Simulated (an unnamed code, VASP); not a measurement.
# One calculation of CoH, two programs

Contents of INCAR:

```
ALGO = Normal
EDIFF = 1E-7
ENCUT = 520
GGA = PE
ISIF = 2
ISMEAR = -1
ISPIN = 2
LASPH = True
LCHARG = False
LMAXMIX = 4
LORBIT = 11
LREAL = False
LWAVE = False
MAGMOM = 2 0
NBANDS = 16
NELM = 100
PREC = Accurate
SIGMA = 0.05
```

Contents of KPOINTS:

```
k-points
0
Gamma
  12 12 12
```

POSCAR

```
CoH
1.0
    0.0000000000      1.8791073907      1.8791073907
    1.8791073907      0.0000000000      1.8791073907
    1.8791073907      1.8791073907      0.0000000000
Co H
1 1
Direct
    0.0000000000      0.0000000000      0.0000000000
    0.5000000000      0.5000000000      0.5000000000
```

The input input.yaml:

```yaml
crystal:
  lattice:
    - [0.0, 1.8791073907, 1.8791073907]
    - [1.8791073907, 0.0, 1.8791073907]
    - [1.8791073907, 1.8791073907, 0.0]
  atoms:
    - { symbol: Co, position: [0.0, 0.0, 0.0], spin: 2.0 }
    - { symbol: H, position: [0.5, 0.5, 0.5] }
hamiltonian:
  xc: pbe
  pseudopotentials: { kind: paw }
magnetization:
  spin_polarized: true
kpoints:
  mp_grid: { grid: [12, 12, 12] }
scf:
  occupations: { method: fermi_dirac, width: 0.05 }
output:
  forces: true
  stress: true
  eigenvalues: true
  write_density: true
  write_potential: true
  elf: true
  volumetric_format: npy
```

Change from the starting cell: volume scaled by 1.06.

Alike in both runs: task single point; functional PBE; k mesh 12 × 12 × 12; occupations fermi-dirac, width 0.05 eV; collinear spin, ferromagnetic start.

```csv
,VASP,unnamed code
version,VASP 6.6.1,unnamed code
potentials or method,"VASP PAW PBE potentials, release 64 (Co, H)",unnamed-code PAW
plane-wave cutoff (eV),520,420
valence electrons in the cell,10,18
```

VASP gave:

- gap on the k mesh at the Fermi level (eV): none
- pressure (GPa): -9.1
- net moment per atom (μB): 0.60
- size of the moment on the site where the two differ most (μB): 1.25

Which values does the unnamed code return?

gap on the k mesh at the Fermi level (eV): none; pressure (GPa): -8.8; net moment per atom (μB): 0.61; size of the moment on the site where the two differ most (μB): 1.22.

Site moments also hang on the region over which each program counts them. A gap of «none» marks a metal or a gap that the smearing closes. The two sets of potentials don't hold the same shells in valence.

How long it took:

|  | VASP | unnamed code |
| --- | --- | --- |
| wall time | not given | 1.6 s |
| run on | 1 core | 2 threads |
| processor | AMD EPYC 9R45 (Zen 5) | Arm Neoverse V2 |
| launch command | `mpirun -np 1 vasp_std > vasp.out` | `dft run input.yaml --threads 2 --pin off --max-ram 5120MiB --backend cpu --events-out ev --progress --plain --runs-dir out` |

Each run was timed once on a shared host, so it is rough. A time includes anything else that the run computed. The unnamed code was a development build.
